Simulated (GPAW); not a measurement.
Write an ASE script for GPAW 26.7.0 that does the following.

| Quantity | Value |
| --- | --- |
| Task | Born charges |
| Functional | PBE |
| Dispersion | D3(BJ) |
| Potentials or basis | GPAW PAW data sets (gpaw-data 1.2.1) |
| Cutoff | 510 eV |
| Basis | pw |
| k mesh | 5 × 5 × 3 |
| Occupations | fermi-dirac, width 0.01 eV |
| Spin | no spin polarisation |
| Maxiter | 150 |
| Convergence | density=1e-06 eigenstates=1e-09 |
| Displacement | 0.02 |
| Relaxed first | cell |
| Ecut relax | 600 |

The structure of SnS2 (Berndtite-2T) lies in POSCAR:

```
SnS2
1.0
    3.6390000000      0.0000000000      0.0000000000
   -1.8195000000      3.1514664444      0.0000000000
    0.0000000000      0.0000000000      5.8680000000
Sn S
1 2
Direct
    0.0000000000      0.0000000000      0.0000000000
    0.6666666667      0.3333333333      0.7500000000
    0.3333333333      0.6666666667      0.2500000000
```

The input as run:

run.py

```python
import json
import numpy as np
from ase import Atoms
from ase.calculators.mixing import SumCalculator
from ase.constraints import FixSymmetry
from ase.filters import FrechetCellFilter
from ase.io import read, write
from ase.optimize import BFGS
from dftd3.ase import DFTD3
from phonopy import Phonopy
from phonopy.structure.atoms import PhonopyAtoms
from gpaw import GPAW, PW
from gpaw.berryphase import polarization_phase

atoms = read('POSCAR')

calc = GPAW(mode=PW(600),
            xc='PBE',
            kpts={'size': (5, 5, 3), 'gamma': True},
            occupations={'name': 'fermi-dirac', 'width': 0.01},
            nbands=24,
            convergence={'density': 1e-06, 'eigenstates': 1e-09},
            maxiter=150,
            txt='gpaw.txt')
atoms.calc = SumCalculator([calc, DFTD3(method='pbe', damping='d3bj')])
atoms.set_constraint(FixSymmetry(atoms))
BFGS(FrechetCellFilter(atoms), trajectory='relax.traj', logfile='-').run(fmax=0.005, steps=40)
atoms.set_constraint()
energy = atoms.get_potential_energy()
forces = atoms.get_forces()
stress = atoms.get_stress()
calc.write('gs.gpw')
write('result.traj', atoms)
print('Cell:', atoms.cell.cellpar().round(4))
print(atoms.get_scaled_positions().round(5))

n = len(atoms)
unit = PhonopyAtoms(symbols=atoms.get_chemical_symbols(), cell=atoms.cell[:], scaled_positions=atoms.get_scaled_positions())
ph = Phonopy(unit, supercell_matrix=np.eye(3, dtype=int), primitive_matrix=np.eye(3), symprec=1e-4)
ph.generate_displacements(distance=0.02, is_plusminus=True)
forces, phases = [], []
for i, move in enumerate(ph.dataset['first_atoms']):
    b = atoms.copy()
    b.positions[move['number']] += move['displacement']
    c = GPAW(mode=PW(510),
             xc='PBE',
             kpts={'size': (5, 5, 3), 'gamma': True},
             occupations={'name': 'fermi-dirac', 'width': 0.01},
             nbands=24,
             convergence={'density': 1e-06, 'eigenstates': 1e-09},
             maxiter=150,
             symmetry='off',
             txt=f'disp-{i:02d}.txt')
    b.calc = SumCalculator([c, DFTD3(method='pbe', damping='d3bj')])
    f = b.get_forces()
    forces.append(f - f.mean(axis=0))
    c.write('disp.gpw', 'all')
    phases.append(polarization_phase(gpw_wfs='disp.gpw')['phase_c'])
    print(move['number'], np.round(move['displacement'], 4), 'phases', phases[-1].round(5), flush=True)

# each pair of opposite moves, with its images under the space group
ops, cell, spos = ph.symmetry.symmetry_operations, atoms.cell[:].T, atoms.get_scaled_positions()
moves, dipoles = [[] for a in atoms], [[] for a in atoms]
for move, up, down in zip(ph.dataset['first_atoms'][::2], phases[::2], phases[1::2]):
    dphi = (up - down + np.pi) % (2 * np.pi) - np.pi
    dp = dphi @ atoms.cell[:] / (2 * np.pi)  # e A
    for w, t in zip(ops['rotations'], ops['translations']):
        x = w @ spos[move['number']] + t - spos
        b = np.linalg.norm(x - x.round(), axis=1).argmin()
        R = cell @ w @ np.linalg.inv(cell)
        moves[b].append(R @ move['displacement'] * 2)
        dipoles[b].append(R @ dp)
Z = np.array([np.linalg.lstsq(np.array(u), np.array(p), rcond=None)[0].T for u, p in zip(moves, dipoles)])  # Z[a, i, j] = dp_i / du_j
ph.forces = forces
ph.produce_force_constants()
ph.symmetrize_force_constants()
H = ph.force_constants.transpose(0, 2, 1, 3).reshape((3 * n, 3 * n))
rule = Z.sum(axis=0)
print('Sum of the charges:')
print(rule.round(4))
Z -= rule / n
for a in atoms:
    print(a.symbol)
    print(Z[a.index].round(3))
w = np.repeat(atoms.get_masses()**-0.5, 3)
omega2, modes = np.linalg.eigh(H * w * w[:, None])
nu = np.sign(omega2) * abs(omega2)**0.5 * 521.4709  # cm^-1
dipoles = np.einsum('aij,ajm->mi', Z, (modes * w[:, None]).reshape((n, 3, -1)))  # e / amu^0.5
optical = np.argsort(abs(omega2))[3:]
eps_ion = sum(np.outer(dipoles[m], dipoles[m]) / omega2[m] for m in optical) * 4 * np.pi * 14.399645 / atoms.get_volume()
for m in range(3 * n):
    print(f'{nu[m]:9.2f} cm^-1  IR {(dipoles[m]**2).sum():8.4f} e^2/amu')
print('Lattice part of the dielectric tensor:')
print(eps_ion.round(3))
json.dump({'Z': Z.tolist(), 'rule': rule.tolist(), 'nu': nu.tolist(), 'ir': (dipoles**2).sum(1).tolist(), 'eps_ion': eps_ion.tolist()},
          open('born.json', 'w'))
```

Potentials or basis: GPAW PAW data sets (gpaw-data 1.2.1), pw.

Run with:

```bash
$ OMP_NUM_THREADS=1 python run.py
```

It gave:

The relaxed volume is 22.60 Å³/atom, the relaxed cell is a = 3.669 Å, b = 3.669 Å, c = 5.814 Å, α = 90.00°, β = 90.00°, γ = 120.00° and the space group after relaxing (to 0.05 Å) is P-3m1 (No. 164). The pressure after relaxing is 0.0 GPa and the band gap on the k mesh is 1.31 eV, indirect (least direct gap 1.72 eV). The born charges (mean of the diagonal) is Sn +3.92; S -1.96 e and the highest phonon frequency at Γ, LO-TO splitting left out is 335 cm⁻¹. The dispersion energy per atom is -0.327 eV.

Caveat: the k mesh is coarse; the cutoff is short for stress and forces, so pressures can be off by a GPa or more; the LO-TO splitting is left out; spin-orbit coupling is left out, which moves the levels of the heavy elements; an odd mesh through Γ misses points on the zone boundary, where band edges often lie.

It took 6.6 min on 1 thread of Arm Neoverse V1, with other jobs on the host, peak memory 0.52 GiB.
